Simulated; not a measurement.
RbAu (Pm-3m) from a database structure, relaxed with r2SCAN in a plane-wave code: space group Pm-3m (No. 221), cubic; conventional cell a = 4.100 Å, 34.45 Å³ an atom. Around Rb lie 8 Au at 3.55 Å; around Au lie 8 Rb at 3.55 Å. The primitive cell holds 2 atoms in 68.90 Å³. Non-magnetic throughout; all numbers are computed.

Computed values: PBE gives a gap of 0.23 eV and PBE0 (25 % exact exchange) 0.93 eV; one over PBE's mean ε∞ is 0.174. HSE06+SOC (4×4×4) gives a least gap of 0.31 eV and a least direct gap of 1.37 eV. r2SCAN's ε∞ is 5.38.

Taking the gap as linear in the share of unscreened exchange, estimate the gap of the hybrid whose share is 1/ε∞.
The slope is (0.93 − 0.23)/0.25 = 2.80 eV per unit share, so E_g ≈ 0.23 + 2.80 × 0.174 = 0.72 eV. The run with that share gives 0.71 eV (4×4×4 mesh), -0.01 eV from the straight line.

At what wavelength does absorption set in by HSE06+SOC, excitons left aside?
λ = 1239.84 eV nm/E: 3999 nm for the least gap, where it needs phonons and is weak, and 905 nm for direct transitions. That lies in the infrared.

What refractive index and reflectivity at normal incidence follow, below the gap and above the phonons?
n = √5.38 = 2.319; R = ((n − 1)/(n + 1))² = (1.319/3.319)² = 15.8 % a face.

Only the levels marked +SOC include spin-orbit coupling.

The meshes of the hybrids are coarse, so their gaps aren't converged to the digits shown.

Cost: 9 timed runs behind this (inputs of 2 atoms) took 0.93 to 71 s of wall time each (median 12 s), on 2 threads of Intel Xeon Platinum 8488C (Sapphire Rapids). Among them: PBE band structure, 1.2 s; PBE relaxation, 3.1 s; r2SCAN relaxation, 7.8 s; PBE0 single point, 21 s. Each time covers all that its run computed. The hosts were shared, so the times are rough. The program was a development build.
